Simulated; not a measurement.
The system is CuO.

```
Cu O
1.0
    -2.34185    1.71130    0.00000
     0.85003    0.00000   -5.05787
    -2.34185   -5.13390    0.00000
Cu O
4 4
Direct
  0.24800 0.00060 0.24330
  0.74800 0.00060 0.74330
  0.99800 0.50060 0.49330
  0.49800 0.50060 0.99330
  0.70720 0.75060 0.28410
  0.20720 0.75060 0.78410
  0.78880 0.25060 0.20250
  0.30482 0.24579 0.75612
```

Base run:

```yaml
Program: an electronic-structure code
Functional: PBE
Potentials_or_basis: built-in PAW
Cutoff: 300 eV
Density_cutoff: 1200 eV
k_mesh: 9 × 5 × 5
Occupations: fermi-dirac, width 0.05 eV
Spin: no spin polarisation
```

Its results: band gap on the k mesh none (metal or under the smearing width); pressure 7.4 GPa; largest force 2.697 eV/Å.

Problem. The run is repeated on the same cell with these changes: cutoff from 300 eV to 420 eV (not typed: the program's choice for these potentials); k mesh from 9 × 5 × 5 to 16 × 9 × 9. What comes out?

Solution. Band gap on the k mesh none (metal or under the smearing width); pressure 8.9 GPa; largest force 2.628 eV/Å.

Caveats: the run has no spin polarisation; semilocal functionals often make such compounds metallic where correlation or magnetic order opens a gap, which also shifts bond lengths; forces of over 1 eV/Å show positions far from the minimum, so gaps and moduli don't describe the material at rest; the pressure holds a Pulay correction of +41.5 GPa for the finite cutoff (some runs); the cutoff lies under the one recommended for these potentials (some runs).

Time and hardware: of two timed runs behind this (PBE single point; inputs of 8 atoms), the shorter took 9.9 s of wall time and the longer 87 s, on 4 threads of Arm Neoverse V1. Launch command: `dft run input.yaml --threads 4 --pin off --max-ram 11264MiB --backend cpu --events-out ev --progress --plain --runs-dir out`. The hosts were shared, so the times are rough. The program was a development build.
